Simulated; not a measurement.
# Run times of several calculations on TiO2 with Cl replacing O

TiO2 with Cl replacing O, cell charge +1. Cell: 54 atoms, space group P1, a = 9.164 Å, b = 9.164 Å, c = 12.266 Å, α = 90.00°, β = 90.00°, γ = 120.00°.

All runs are DFT with the program on 4 threads of Arm Neoverse V1 (aarch64; 8 cores open to the job, memory cap 8.0 GiB, no GPU), a shared host.

(1) Rank the runs by wall time, shortest first.
A. single point, PBE, 420 eV, 3×3×2 k-points, smearing 0.01 eV
B. relaxation of the ions, PBE, 420 eV, 3×3×2 k-points, smearing 0.01 eV
C. single point at relaxed positions, r2SCAN, 500 eV, 3×3×2 k-points, smearing 0.01 eV

Answers

(1) A (3.4 min, 5.1 GiB), C (5.8 min, 7.2 GiB), B (19 min, 5.8 GiB).
